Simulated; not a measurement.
**ScIn3: a relaxation**

The task is a relaxation on ScIn3. The structure is shown as the input types it.

Computed with an electronic-structure code (DFT, PBE, PAW with the program's default frozen-core files, scalar-relativistic, unless a step's input says otherwise).

1 further run of the same task is left out (it didn't finish).

### Step 1. The system as given

Symmetry: Pm-3m, No. 221, cubic system. Conventional cell: a = 4.460 Å, b = 4.460 Å, c = 4.460 Å, α = 90.00°, β = 90.00°, γ = 90.00°. Sc (site symmetry m-3m) is surrounded by 12 In at 3.15 Å. Around In (site symmetry 4/mmm) lie 4 Sc at 3.15 Å and 8 In at 3.15 Å.

Structure file:

```cif
data_structure
_symmetry_space_group_name_H-M 'P 1'
_symmetry_Int_Tables_number 1
_cell_length_a 4.4600
_cell_length_b 4.4600
_cell_length_c 4.4600
_cell_angle_alpha 90.000
_cell_angle_beta 90.000
_cell_angle_gamma 90.000
_cell_volume 88.72
loop_
_atom_site_label
_atom_site_type_symbol
_atom_site_fract_x
_atom_site_fract_y
_atom_site_fract_z
_atom_site_occupancy
Sc1 Sc 0.00000 0.00000 0.00000 1
In1 In 0.00000 0.50000 0.50000 1
In2 In 0.50000 0.00000 0.50000 1
In3 In 0.50000 0.50000 0.00000 1
```

### Step 2. Running it

input.yaml reads:

```yaml
crystal:
  lattice:
    - [4.46, 0.0, 0.0]
    - [0.0, 4.46, 0.0]
    - [0.0, 0.0, 4.46]
  atoms:
    - { symbol: Sc, position: [0.0, 0.0, 0.0] }
    - { symbol: In, position: [0.0, 0.5, 0.5] }
    - { symbol: In, position: [0.5, 0.0, 0.5] }
    - { symbol: In, position: [0.5, 0.5, 0.0] }
kpoints:
  mp_grid: { grid: [8, 8, 8] }
scf:
  occupations: { method: fermi_dirac, width: 0.05 }
  convergence: { dr2_threshold: 1.0e-14 }
  max_iter: 100
hamiltonian:
  xc: pbe
  pseudopotentials: { kind: paw }
output:
  forces: true
  stress: true
relax:
  f_tol: 0.005
  max_steps: 50
  cell: {}
```

Run with:

```
$ dft run input.yaml --threads 1 --pin off --max-ram 3072MiB --backend cpu --events-out ev --progress --plain --runs-dir out
```

**Question.** How will this run end, and is anything wrong with its input?

The run converged and reported no error. That alone doesn't make the input a sound one.

Look at the input: scf.convergence.dr2_threshold is 1.0e-14. The risk: threshold needlessly tight. Once met, so tight a threshold does no harm; it costs cycles.

The test: delete scf.convergence.dr2_threshold (the default then holds).

Timing: of two timed runs behind this (inputs of 4 atoms), the shorter needed 29 s of wall time and the longer 34 s, on one thread of Arm Neoverse V1. The hosts were shared, so the times are rough. The program was a development build.
